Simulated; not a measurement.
# ZnPt: pressure against volume

How stiff is ZnPt, and at what volume does the pressure vanish? The cell is scaled evenly, atoms carried along, and solved with LAPW, PAW and all-electron datasets made for the crystal.

Program: an electronic-structure code. Level of theory: DFT r²SCAN, scalar-relativistic. These are calculated values, not measurements.

## Step 1: The structure to begin with

Symmetry: P4/mmm, No. 123, tetragonal system. The conventional cell has a = 2.851 Å, b = 2.851 Å, c = 3.495 Å, α = 90.00°, β = 90.00°, γ = 90.00°. Zn (site symmetry 4/mmm) has 8 Pt at 2.67 Å and 4 Zn at 2.85 Å as nearest neighbours. Around Pt (site symmetry 4/mmm) lie 8 Zn at 2.67 Å and 4 Pt at 2.85 Å.

As a file:

```xyz
2
Lattice="2.8509 0.0000 0.0000 0.0000 2.8509 0.0000 0.0000 0.0000 3.4946" Properties=species:S:1:pos:R:3 pbc="T T T"
Zn    1.4254    1.4254    1.7473
Pt    0.0000    0.0000    0.0000
```

Structure from a Materials Project entry, not relaxed further.

Atoms are numbered in the order of the input: Zn1, Pt2.

## Step 2: Volume × 0.9405, LAPW

Input file input.yaml:

```yaml
crystal:
  lattice:
    - [2.7931608244, 0.0, 0.0]
    - [0.0, 2.7931608244, 0.0]
    - [0.0, 0.0, 3.42383406]
  atoms:
    - { symbol: Zn, position: [0.5, 0.5, 0.5] }
    - { symbol: Pt, position: [0.0, 0.0, 0.0] }
kpoints:
  mp_grid: { grid: [12, 12, 9] }
scf:
  occupations: { method: fermi_dirac, width: 0.05 }
hamiltonian:
  xc: r2scan
  pseudopotentials: { kind: all_electron, lapw: { basis_error: 0.0005 } }
output:
  forces: true
  stress: true
  eigenvalues: true
```

Run with:

```sh
dft run input.yaml --threads 1 --pin off --max-ram 2048MiB --backend cpu --events-out ev --progress --plain --runs-dir out
```

## Step 3: Volume × 0.9405, PAW

Changes to input.yaml since step 2:

```diff
@@ -14,3 +14,3 @@
   xc: r2scan
-  pseudopotentials: { kind: all_electron, lapw: { basis_error: 0.0005 } }
+  pseudopotentials: { kind: paw }
 output:
@@ -19 +19,6 @@
   eigenvalues: true
+  efg: { contact_densities: true }
+  write_density: true
+  write_potential: true
+  elf: true
+  volumetric_format: npy
```

## Step 4: Volume × 0.9405, crystal datasets

Changes to input.yaml since step 3:

```diff
@@ -14,3 +14,3 @@
   xc: r2scan
-  pseudopotentials: { kind: paw }
+  pseudopotentials: { kind: all_electron, datasets: crystal }
 output:
@@ -20,5 +20 @@
   efg: { contact_densities: true }
-  write_density: true
-  write_potential: true
-  elf: true
-  volumetric_format: npy
```

## Step 5: Volume × 0.98, LAPW

Input file input.yaml:

```yaml
crystal:
  lattice:
    - [2.8317290803, 0.0, 0.0]
    - [0.0, 2.8317290803, 0.0]
    - [0.0, 0.0, 3.4711107177]
  atoms:
    - { symbol: Zn, position: [0.5, 0.5, 0.5] }
    - { symbol: Pt, position: [0.0, 0.0, 0.0] }
kpoints:
  mp_grid: { grid: [12, 12, 9] }
scf:
  occupations: { method: fermi_dirac, width: 0.05 }
hamiltonian:
  xc: r2scan
  pseudopotentials: { kind: all_electron, lapw: { basis_error: 0.0005 } }
output:
  forces: true
  stress: true
  eigenvalues: true
```

## Step 6: Volume × 0.98, PAW

Changes to input.yaml since step 5:

```diff
@@ -14,3 +14,3 @@
   xc: r2scan
-  pseudopotentials: { kind: all_electron, lapw: { basis_error: 0.0005 } }
+  pseudopotentials: { kind: paw }
 output:
@@ -19 +19,2 @@
   eigenvalues: true
+  efg: { contact_densities: true }
```

## Step 7: Volume × 1.02, LAPW

Input file input.yaml:

```yaml
crystal:
  lattice:
    - [2.8697434027, 0.0, 0.0]
    - [0.0, 2.8697434027, 0.0]
    - [0.0, 0.0, 3.5177083682]
  atoms:
    - { symbol: Zn, position: [0.5, 0.5, 0.5] }
    - { symbol: Pt, position: [0.0, 0.0, 0.0] }
kpoints:
  mp_grid: { grid: [12, 12, 9] }
scf:
  occupations: { method: fermi_dirac, width: 0.05 }
hamiltonian:
  xc: r2scan
  pseudopotentials: { kind: all_electron, lapw: { basis_error: 0.0005 } }
output:
  forces: true
  stress: true
  eigenvalues: true
```

## Step 8: Volume × 1.02, PAW

Changes to input.yaml since step 7:

```diff
@@ -14,3 +14,3 @@
   xc: r2scan
-  pseudopotentials: { kind: all_electron, lapw: { basis_error: 0.0005 } }
+  pseudopotentials: { kind: paw }
 output:
@@ -19 +19,2 @@
   eigenvalues: true
+  efg: { contact_densities: true }
```

## Step 9: Volume × 1.06, LAPW

Input file input.yaml:

```yaml
crystal:
  lattice:
    - [2.9067764344, 0.0, 0.0]
    - [0.0, 2.9067764344, 0.0]
    - [0.0, 0.0, 3.5631031604]
  atoms:
    - { symbol: Zn, position: [0.5, 0.5, 0.5] }
    - { symbol: Pt, position: [0.0, 0.0, 0.0] }
kpoints:
  mp_grid: { grid: [12, 12, 9] }
scf:
  occupations: { method: fermi_dirac, width: 0.05 }
hamiltonian:
  xc: r2scan
  pseudopotentials: { kind: all_electron, lapw: { basis_error: 0.0005 } }
output:
  forces: true
  stress: true
  eigenvalues: true
```

## Step 10: Volume × 1.06, PAW

Changes to input.yaml since step 9:

```diff
@@ -14,3 +14,3 @@
   xc: r2scan
-  pseudopotentials: { kind: all_electron, lapw: { basis_error: 0.0005 } }
+  pseudopotentials: { kind: paw }
 output:
@@ -19 +19,6 @@
   eigenvalues: true
+  efg: { contact_densities: true }
+  write_density: true
+  write_potential: true
+  elf: true
+  volumetric_format: npy
```

## Step 11: Volume × 1.06, crystal datasets

Changes to input.yaml since step 10:

```diff
@@ -14,3 +14,3 @@
   xc: r2scan
-  pseudopotentials: { kind: paw }
+  pseudopotentials: { kind: all_electron, datasets: crystal }
 output:
@@ -20,5 +20 @@
   efg: { contact_densities: true }
-  write_density: true
-  write_potential: true
-  elf: true
-  volumetric_format: npy
```

(Steps that only read results are left out.)

What does the calculation give? Wanted: equilibrium volume; bulk modulus (for each run or level that gives them).

As calculated:

```
                      quantity           value
     equilibrium volume (LAPW)  14.151 Å³/atom
           bulk modulus (LAPW)         197 GPa
its pressure derivative (LAPW)             5.1
      equilibrium volume (PAW)  14.151 Å³/atom
            bulk modulus (PAW)         198 GPa
 its pressure derivative (PAW)             5.1
```

**Reading.** By LAPW, the pressure vanishes at 14.15 Å³/atom (-0.3 % from the starting cell) and the bulk modulus there is 197 GPa (Birch-Murnaghan, third order). Shape and positions are held, so a fully relaxed modulus can be lower. PAW's volume lies less than 0.01 % and its modulus +0.1 % from LAPW's. No thermal or zero-point expansion is included. Spin-orbit coupling is left out, though the cell holds Pt; in elements this heavy it can shift bands and gaps by tenths of an eV.

Timing: 13 timed runs behind this (inputs of 2 atoms) took 13 to 98 s of wall time each (median 35 s), on one thread of Arm Neoverse V1. The hosts were shared, so the times are rough. The program was a development build.
